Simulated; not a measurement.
Runs of the program on Zn2SeS. Symmetry: P-4m2, No. 115, tetragonal system. The conventional cell has a = 3.909 Å, b = 3.909 Å, c = 5.522 Å, α = 90.00°, β = 90.00°, γ = 90.00°. Se (site symmetry -4m2) has 4 Zn at 2.44 Å as nearest neighbours. Zn (site symmetry 2mm) has 2 S at 2.35 Å and 2 Se at 2.44 Å as nearest neighbours. Around S (site symmetry -4m2) lie 4 Zn at 2.35 Å. The cell comes from a database or a generator and needn't be the stable form of this composition.

```csv
task,level,cell,k mesh,points for each segment of the path,gap on the mesh (eV),pressure (GPa),relaxed volume (Å³/atom),largest force (eV/Å)
band structure,PBE0,as given,6 × 6 × 4,4,3.40,1.2,-,0.02
relaxation of cell and atoms,HSE06,relaxed,4 × 4 × 4,-,(a),0.0,21.54,-
relaxation of cell and atoms,PBE0,relaxed,4 × 4 × 4,-,(b),0.0,21.48,-
band structure,HSE06,as given,6 × 6 × 4,4,2.76,1.4,-,0.02
```

Alike in all rows: potentials or basis built-in PAW; no spin polarisation; cutoff (eV) 420; smearing fermi-dirac 0.05 eV.

Task: Fill in the values left out.

Result: (a) 2.69; (b) 3.36.

Caveats: the PAW data sets come from PBE, with cores solved anew for the run's functional, which leaves a small shift of forces and pressure; the thresholds are loose for stress (some runs); the plane-wave basis is chosen anew once the cell has moved, so the energies of steps on either side of that aren't comparable (some runs).

A k mesh can miss the band edges, and the runs leave out spin-orbit coupling on Se.

Wall-clock times with 4 atoms in the input: PBE0 cell relaxation, 60 s; HSE06 cell relaxation, 78 s; PBE0 band structure, 1.8 min; HSE06 band structure, 1.8 min. They ran on one NVIDIA H100 GPU, with 2 threads of AMD EPYC 7R13 (Zen 3). The times give a sense of scale, and aren't a controlled comparison. The hosts were shared, so the times are rough. The program was a development build.
